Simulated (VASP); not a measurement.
MnO:

```xyz
2
Lattice="0.0000 2.2220 2.2220 2.2220 0.0000 2.2220 2.2220 2.2220 0.0000" Properties=species:S:1:pos:R:3 pbc="T T T"
Mn    0.0000    0.0000    0.0000
O     2.2220    2.2220    2.2220
```

Base run:

| Item | Value |
| --- | --- |
| Program | VASP 6.6.1 |
| Functional | r2SCAN |
| Potentials or basis | VASP PAW PBE potentials, release 64 (Mn_pv, O) |
| Cutoff | 520 eV |
| k mesh | 7 × 7 × 7 |
| Occupations | gaussian, width 0.05 eV |
| Spin | collinear spin, zero start |
| Starting moments | [0.0, 0.0] μB |
| Hubbard terms | Mn d U = 6 eV |

Its results: band gap on the k mesh none (metal or under the smearing width); pressure -27.0 GPa; net moment 1.00 μB per cell; site moments Mn +1.00; O +0.03 μB.

Problem. The run is repeated on the same cell with these changes: hubbard terms from Mn d U = 6 eV to Mn d U = 5 eV. What comes out?

Solution. Band gap on the k mesh none (metal or under the smearing width); pressure -28.6 GPa; net moment 1.00 μB per cell; site moments Mn +1.00; O +0.03 μB.

Caveats: the PAW data sets were made with another functional, which shifts forces and pressure a little; a cell with one magnetic atom can't hold antiferromagnetic order, which such compounds often take; the pressure on the cell as given is tens of GPa (some runs).

Not every run made on this cell is shown here.

Cost: of two timed runs behind this (r2SCAN+U single point; inputs of 2 atoms), the shorter took 25 s of wall time and the longer 32 s, on one MPI rank of Intel Xeon 6975P-C (Granite Rapids). Launch command: `mpirun -np 1 vasp_std > vasp.out`. The hosts were shared with other jobs, which can slow a run.
